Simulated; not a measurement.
## MgZnO2: the gap against volume

MgZnO2, R-3m, a = 3.042 Å, c = 14.805 Å. The structure is a Materials Project entry; whether it is the stable form wasn't checked. The program: PBE, PAW, 420 eV, Γ-centred 12×12×12 mesh on 4 atoms, Gaussian smearing 0.02 eV; no spin polarisation. Shape and atoms are relaxed at each volume; x = ln(V/V0) with V0 = 9.885 Å³/atom. The gap is read at the mesh points alone.

| x | gap y (eV) |
| --- | --- |
| -0.1278 | 3.301 |
| -0.0943 | 3.058 |
| -0.0619 | 2.832 |
| -0.0305 | 2.621 |
| 0.0000 | 2.423 |
| 0.0296 | 2.237 |
| 0.0583 | 2.064 |
| 0.0953 | ? |

Q: Fit a straight line to the other rows, give the volume deformation potential of the gap and its pressure coefficient, and predict the missing gap. B0 = 156.7 GPa.

A: Means x = -0.03237, y = 2.6480; Σ(Δx)² = 0.02693, ΣΔxΔy = -0.1789; the slope is their ratio. y = 2.4329 − 6.6437 x. The slope is the deformation potential a = dE_g/d ln V = -6.64 eV, and dE_g/dP = −a/B0 = 42.4 meV/GPa. With a term in x² added, the coefficient of x becomes -6.377, 4 % less, which shows how far this figure hangs on the form. At x = 0.0953 the fit asked for gives 1.800 eV. The run gave 1.847 eV, so the fit is 0.047 eV too low, 3.2 % of the span of the series, against an rms of 0.013 eV on the fitted rows. The row lies outside the fitted range. With a term in x² added, a fit to the same known rows predicts 1.850 eV, so most of the miss is curvature that the known rows already hold.

Semilocal functionals give gaps under the measured ones; where shallow d states of Zn, Cd, Cu or Ag mix into an O valence top, changes of the gap are off too.

Wall time of the runs with 4 atoms in the input, where recorded: PBE cell relaxation, 14 s on 4 threads of Arm Neoverse V1; PBE fixed-volume relaxation (7 runs), 33 to 36 s each on one thread (processor not recorded). The times give a sense of scale, and aren't a controlled comparison. Some hosts were shared, and the program was a development build.
